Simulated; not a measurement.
# K₃VS₄: field gradients at two levels of theory

Cell: a COD entry, its atoms then relaxed with PBE in this cell.

Space group Pnma (No. 62); a = 9.1430, b = 10.5900, c = 9.1070 Å.

```
site  Wyckoff  site symmetry       x       y       z
  K1       8d              1  0.0519  0.9545  0.2078
  K9       4c            .m.  0.1398  0.2500  0.4132
   V       4c            .m.  0.2170  0.2500  0.9856
 S17       4c            .m.  0.9991  0.2500  0.0790
 S21       4c            .m.  0.1989  0.2500  0.7497
 S25       8d              1  0.3314  0.0820  0.0526
```

One atom of each set is listed.

First run. Level of theory: DFT, PBE, plane waves and PAW, scalar-relativistic, 420 eV cutoff, Γ-centred 3×3×3 k-points, Fermi–Dirac smearing 0.02 eV.

| site | V_zz (10²¹ V/m²) | η |
| --- | --- | --- |
| K1 | 1.20 | 0.73 |
| K9 | 1.75 | 0.56 |
| V | -0.65 | 0.76 |
| S17 | 0.81 | 0.51 |
| S21 | 1.57 | 0.48 |
| S25 | 0.78 | 0.16 |

Second run. The same atoms and settings, except that the functional is LDA.

Question: Given the first result, estimate the second.

Answer: 

```
site   V_zz     η  change of V_zz
  K1   1.13  0.82           -0.07
  K9   1.62  0.52           -0.13
   V  -0.64  0.80           +0.01
 S17  -0.33  0.86               –
 S21   1.02  0.77           -0.55
 S25   0.34  0.32           -0.44
```

The largest change of V_zz along a kept axis is on S21, from 1.57 to 1.02. In per cent, |V_zz| changes by -7 to -6 on K, -1 on V, -57 to -35 on S (all sites that start above 0.5, bar those whose gradient vanishes or changes sign or whose main axis turns by over 40°). Where |V_zz| stays above 0.1 and the axes keep their order, η moves most on S21, from 0.48 to 0.77. On S17 the largest principal value lies along another axis in the second run, so the two V_zz can't be compared directly.

For the second run: The largest force is 0.4 eV/Å, so the atoms aren't at the calculated equilibrium and relaxing them would move these values.

Timing: of two timed runs behind this (inputs of 32 atoms), the shorter took 35 s of wall time and the longer 1.7 min, on 4 threads of Intel Xeon Platinum 8259CL (Skylake/Cascade Lake). Launch command: `dft run input.yaml --threads 4 --pin off --max-ram 8192MiB --backend cpu --events-out ev --progress --plain --runs-dir out`. The hosts were shared with other jobs. The program was a development build.
